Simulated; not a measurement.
Runs of the program on SnO2. Symmetry: R-3m, No. 166, trigonal system. Conventional cell: a = 3.234 Å, b = 3.234 Å, c = 14.402 Å, α = 90.00°, β = 90.00°, γ = 120.00°. Around Sn (site symmetry -3m) lie 6 O at 2.13 Å. Around O (site symmetry 3m) lie 3 Sn at 2.13 Å. Measurements of this composition are mostly on another form, of space group No. 136.

```tsv
level	cutoff (eV)	gap on the mesh (eV)	pressure (GPa)	relaxed volume (Å³/atom)
BLYP	420	1.99	0.0	17.01
RPBE	420	2.30	0.0	17.43
r2SCAN	500	2.44	0.0	12.94
LDA	420	(b)	0.0	12.12
PBEsol	420	(a)	0.0	(c)
```

Alike in all rows: task relaxation of cell and atoms; potentials or basis built-in PAW; no spin polarisation; cell relaxed; k mesh 10 × 10 × 10; smearing fermi-dirac 0.05 eV.

Problem. Fill in the values left out.

Solution. (a) 1.81; (b) 1.56; (c) 13.17.

Caveats: the plane-wave basis is chosen anew once the cell has moved, so the energies of steps on either side of that aren't comparable; spin-orbit coupling is left out, which moves the levels of the heavy elements; the PAW data sets come from PBE, with cores solved anew for the run's functional, which leaves a small shift of forces and pressure; the volume moved by over 15 % (some runs).

A k mesh can miss the band edges, and the runs leave out spin-orbit coupling on Sn.

Runs at the PBE level aren't shown here.

Wall-clock times with 3 atoms in the input: LDA cell relaxation, 29 s; PBEsol cell relaxation, 31 s; r2SCAN cell relaxation, 36 s; RPBE cell relaxation, 66 s; BLYP cell relaxation, 72 s. They ran on 2 threads of Arm Neoverse V2. The times give a sense of scale, and aren't a controlled comparison. The hosts were shared with other jobs. The program was a development build.
